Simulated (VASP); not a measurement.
# Nb4N3 (I4/mmm) in VASP: reference runs

Reference runs on Nb4N3: the cell as given.

All numbers are computed with VASP 6.6.1; they aren't measurements. Logs are shortened: lines on timing, memory, paths and dates and some standing lists are left out, and cuts for length are marked.

### 1 Starting point

It takes space group I4/mmm (No. 139, tetragonal). The conventional cell has a = 4.429 Å, b = 4.429 Å, c = 8.712 Å, α = 90.00°, β = 90.00°, γ = 90.00°. Around Nb (site symmetry mmm) lie 4 N at 2.18 to 2.21 Å. Around Nb (site symmetry 4mm) lie 5 N at 2.21 Å. N (site symmetry 4/mmm) is surrounded by 6 Nb at 2.21 Å. Around N (site symmetry -4m2) lie 6 Nb at 2.18 to 2.21 Å.

The cell comes from a database or a generator and needn't be the stable form of this composition.

### 2 Single point, PBE

INCAR

```
  PREC = Accurate
  ENCUT = 520
  EDIFF = 1E-7
  ISMEAR = -1
  SIGMA = 0.05
  LREAL = F
  LASPH = T
  NELM = 80
  ALGO = Normal
  ISIF = 2
  LWAVE = F
  LCHARG = T
  GGA = PE
  LELF = T
  LVHAR = T
  NBANDS = 42
```

KPOINTS

```
regular mesh
0
Gamma
  9 9 9
```

POSCAR

```
Nb4N3
1.0
   -2.2146050000      2.2146050000      4.3559040000
    2.2146050000     -2.2146050000      4.3559040000
    2.2146050000      2.2146050000     -4.3559040000
Nb N
4 3
Direct
    0.5000000000      0.0000000000      0.5000000000
    0.2538780000      0.2538780000      0.0000000000
    0.7461220000      0.7461220000      0.0000000000
    0.0000000000      0.5000000000      0.5000000000
    0.0000000000      0.0000000000      0.0000000000
    0.7500000000      0.2500000000      0.5000000000
    0.2500000000      0.7500000000      0.5000000000
```

Potentials or basis: VASP PAW PBE potentials, release 64 (Nb_sv, N).

Started as:

```console
$ cat potpaw_PBE.64/Nb_sv/POTCAR potpaw_PBE.64/N/POTCAR > POTCAR
$ mpirun -np 1 vasp_std > vasp.out
```

OUTCAR:

```text
PREC = Accurate
   ENCUT = 520
   EDIFF = 1E-7
   ISMEAR = -1
   LREAL = F
   LASPH = T
   NELM = 80
   ISIF = 2
   GGA = PE

 ion  position               nearest neighbor table
   1  0.500  0.000  0.500-   6 2.18   7 2.18   5 2.21   5 2.21
   2  0.254  0.254  0.000-   5 2.21   6 2.21   7 2.21   7 2.21   6 2.21
   3  0.746  0.746  0.000-   5 2.21   6 2.21   7 2.21   6 2.21   7 2.21
   4  0.000  0.500  0.500-   6 2.18   7 2.18   5 2.21   5 2.21
   5  0.000  0.000  0.000-   2 2.21   3 2.21   1 2.21   4 2.21   4 2.21   1 2.21
   6  0.750  0.250  0.500-   1 2.18   4 2.18   3 2.21   2 2.21   2 2.21   3 2.21
   7  0.250  0.750  0.500-   1 2.18   4 2.18   3 2.21   2 2.21   2 2.21   3 2.21

  LATTYP: Found a body centered tetragonal cell.
 ALAT       =     4.4292100000
 C/A-ratio  =     1.9668988375

  Lattice vectors:

 A1 = (  -2.2146050000,   2.2146050000,   4.3559040000)
 A2 = (   2.2146050000,  -2.2146050000,   4.3559040000)
 A3 = (   2.2146050000,   2.2146050000,  -4.3559040000)

Analysis of symmetry for initial positions (statically):
=====================================================================
 Subroutine PRICEL returns:
 Original cell was already a primitive cell.

 Routine SETGRP: Setting up the symmetry group for a
 body centered tetragonal supercell.

 Subroutine GETGRP returns: Found 16 space group operations
 (whereof 16 operations were pure point group operations)
 out of a pool of 16 trial point group operations.

The static configuration has the point symmetry D_4h.

Analysis of symmetry for dynamics (positions and initial velocities):
=====================================================================
 Subroutine PRICEL returns:
 Original cell was already a primitive cell.

 Routine SETGRP: Setting up the symmetry group for a
 body centered tetragonal supercell.

 Subroutine GETGRP returns: Found 16 space group operations
 (whereof 16 operations were pure point group operations)
 out of a pool of 16 trial point group operations.

The dynamic configuration has the point symmetry D_4h.

 Subroutine INISYM returns: Found 16 space group operations
 (whereof 16 operations are pure point group operations),
 and found     1 'primitive' translations

----------------------------------------------------------------------------------------

[... 98 lines left out ...]
   LSORBIT =      F    spin-orbit coupling
   LASPH  =      T    aspherical Exc in radial PAW
   ENCUT  =  520.0 eV  38.22 Ry    6.18 a.u.   9.98  9.98  9.98*2*pi/ulx,y,z
   NELM   =     80;   NELMIN=  2; NELMDL= -5     # of ELM steps
   EDIFF  = 0.1E-06   stopping-criterion for ELM
   LREAL  =      F    real-space projection
   EDIFFG = 0.1E-05   stopping-criterion for IOM
   NSW    =      0    number of steps for IOM
   IBRION =     -1    ionic relax: 0-MD 1-quasi-New 2-CG
   NFREE  =      0    steps in history (QN), initial steepest desc. (CG)
   ISIF   =      2    stress and relaxation
   ISYM   =      2    0-nonsym 1-usesym 2-fastsym
   POTIM  = 0.5000    time-step for ionic-motion
   TEBEG  =    0.0;   TEEND  =   0.0 temperature during run
   PSTRESS=    0.0 pullay stress
   NELECT =      67.0000    total number of electrons
   NUPDOWN=      -1.0000    fix difference up-down
   EMIN   =  10.00;   EMAX   =-10.00  energy-range for DOS
   EFERMI =   0.00;   METHOD = LEGACY
   ISMEAR =    -1;   SIGMA  =   0.05  broadening in eV -4-tet -1-fermi 0-gaus
   EFERMI_NEDOS =   21; number of points for ismear=-14 and -15
   IALGO  =     38    algorithm
   IMIX   =      4    mixing-type and parameters
     AMIX     =   0.40;   BMIX     =  1.00
     AMIX_MAG =   1.60;   BMIX_MAG =  1.00
  volume/ion in A,a.u.               =      12.21        82.38
  Fermi-wavevector in a.u.,A,eV,Ry     =   1.509580  2.852693 31.005391  2.278832
  Thomas-Fermi vector in A             =   2.619883
   LORBIT       =      0    0 simple, 1 ext, 2 COOP (PROOUT), +10 PAW based schemes
   GGA     = PE    functional components
   LHFCALC =     F    Hartree Fock is set to
   AEXX    =    0.0000 exact exchange contribution
   IVDW    =     0    specifies the selected vdW correction
   LEPSILON=     F    determine dielectric tensor
   LRPA    =     F    only Hartree local field effects (RPA)
 non-spin polarized calculation
  energy-cutoff  :      520.00
  volume of cell :       85.45
 maximum number of plane-waves:      2318
   NGX = 19   NGY = 19   NGZ = 19

 number of electron      67.0000003 magnetization

 Free energy of the ion-electron system (eV)
  ---------------------------------------------------
  ext. energy  EPLUGINS =         0.00000000
  ---------------------------------------------------
  free energy    TOTEN  =       -73.02284516 eV

  energy without entropy =      -73.00101864  energy(sigma->0) =      -73.01193190

 E-fermi :  12.4207     XC(G=0): -12.9282

 val. band max:       12.4013905575   @ k =  -0.1111   0.3333   0.1111
 cond. band min:      12.4242174977   @ k =  -0.2222  -0.4444   0.2222
 fundamental gap:      0.0228269401
 Fermi energy:        12.4206585509

 k-point     1 :       0.0000    0.0000    0.0000
  band No.  band energies     occupation
      1     -43.5189      2.00000
      2     -43.4235      2.00000
      3     -42.9867      2.00000
      4     -42.9252      2.00000
      5     -19.8736      2.00000
      6     -19.8736      2.00000
[... 1069 lines left out ...]
     41      14.7986      0.00000
     42      15.7499      0.00000

 [... further k-points ...]
[... 5 lines left out ...]
  --------------------------------------------------------------------------------------
  -------------------------------------------------------------------------------------
  Total       -2.8998087     -2.8998087     -3.0476005      0.0000000     -0.0000000      0.0000000
  in kB      -54.3687180    -54.3687180    -57.1396762      0.0000000     -0.0000000      0.0000000
  external PRESSURE =     -55.2923707 kB  Pullay stress =       0.0000000 kB

 VOLUME and BASIS-vectors are now :
 -----------------------------------------------------------------------------
  energy-cutoff  :      520.00
  volume of cell :       85.45
      direct lattice vectors                 reciprocal lattice vectors
    -2.214605000  2.214605000  4.355904000     0.000000000  0.225773896  0.114786735
     2.214605000 -2.214605000  4.355904000     0.225773896  0.000000000  0.114786735
     2.214605000  2.214605000 -4.355904000     0.225773896  0.225773896  0.000000000

 POSITION                                       TOTAL-FORCE (eV/Angst)
 -----------------------------------------------------------------------------------
      0.00000      2.21461      0.00000        -0.000000     -0.000000     -0.000000
      0.00000      0.00000      2.21174         0.000000      0.000000     -0.025282
      0.00000      0.00000      6.50007         0.000000      0.000000      0.025282
      2.21461      0.00000      0.00000        -0.000000     -0.000000     -0.000000
      0.00000      0.00000      0.00000        -0.000000     -0.000000     -0.000000
      0.00000      2.21460      2.17795        -0.000000     -0.000000     -0.000000
      2.21460      0.00000      2.17795        -0.000000     -0.000000     -0.000000
 -----------------------------------------------------------------------------------
    total drift:                               -0.000000     -0.000000      0.000000

  FREE ENERGIE OF THE ION-ELECTRON SYSTEM (eV)
  ---------------------------------------------------
  free  energy   TOTEN  =       -73.0228451598 eV

  energy  without entropy=      -73.0010186413  energy(sigma->0) =      -73.01193190
```

OSZICAR:

```text
N       E                     dE             d eps       ncg     rms          rms(c)
DAV:   1     0.857965425867E+03    0.85797E+03   -0.36679E+04  6300   0.168E+03
DAV:   2    -0.291840885088E+01   -0.86088E+03   -0.83896E+03  7412   0.688E+02
DAV:   3    -0.785276508546E+02   -0.75609E+02   -0.74289E+02 10368   0.159E+02
DAV:   4    -0.833842382864E+02   -0.48566E+01   -0.48063E+01 10504   0.354E+01
DAV:   5    -0.836324293636E+02   -0.24819E+00   -0.24733E+00 10104   0.802E+00    0.224E+01
DAV:   6    -0.733260963076E+02    0.10306E+02   -0.66926E+01  8856   0.391E+01    0.817E+00
DAV:   7    -0.730531459583E+02    0.27295E+00   -0.61105E+00  9904   0.119E+01    0.457E+00
DAV:   8    -0.730248262089E+02    0.28320E-01   -0.56739E-01  8808   0.411E+00    0.175E+00
DAV:   9    -0.730252079502E+02   -0.38174E-03   -0.13560E-01 10784   0.269E+00    0.727E-01
DAV:  10    -0.730229659539E+02    0.22420E-02   -0.30822E-02 10184   0.127E+00    0.448E-01
DAV:  11    -0.730227124746E+02    0.25348E-03   -0.78366E-03  9672   0.587E-01    0.115E-01
DAV:  12    -0.730228652141E+02   -0.15274E-03   -0.66100E-04 10328   0.177E-01    0.461E-02
DAV:  13    -0.730228488313E+02    0.16383E-04   -0.66549E-05  9328   0.674E-02    0.202E-02
DAV:  14    -0.730228466125E+02    0.22188E-05   -0.61552E-06 11488   0.163E-02    0.557E-03
DAV:  15    -0.730228454188E+02    0.11937E-05   -0.19605E-06  9912   0.104E-02    0.164E-03
DAV:  16    -0.730228452592E+02    0.15959E-06   -0.16178E-07  5456   0.296E-03    0.596E-04
DAV:  17    -0.730228451526E+02    0.10662E-06   -0.52358E-08  5392   0.227E-03    0.514E-04
DAV:  18    -0.730228451598E+02   -0.72059E-08   -0.23832E-08  5288   0.152E-03
   1 F= -.73022845E+02 E0= -.73011932E+02  d E =-.218265E-01
```

stdout:

```text
POSCAR found type information on POSCAR NbN
 POSCAR found :  2 types and       7 ions
 scaLAPACK will be used
 LDA part: xc-table for (Slater+PW92), standard interpolation
 POSCAR, INCAR and KPOINTS ok, starting setup
 FFT: planning ... GRIDC
 FFT: planning ... GRID_SOFT
 FFT: planning ... GRID
 WAVECAR not read
 entering main loop
```

Wall time 5.1 min (1 thread of Intel Xeon 6975P-C (Granite Rapids), shared host); peak memory 0.37 GiB.

Results:

```
Free energy            : -73.0228 eV
Pressure               : -5.5 GPa
Largest force          : 0.025 eV/Å
Band gap on the k mesh : none (metal or under the smearing width)
```

Forces in eV/Å, atoms in the order of the input:
```
Nb   0.000  0.000  0.000
Nb   0.000  0.000 -0.025
Nb   0.000  0.000  0.025
Nb   0.000  0.000  0.000
N    0.000  0.000  0.000
N    0.000  0.000  0.000
N    0.000  0.000  0.000
```

Stress tensor (GPa, compression positive):
```
-5.44  0.00  0.00
 0.00 -5.44  0.00
 0.00  0.00 -5.71
```
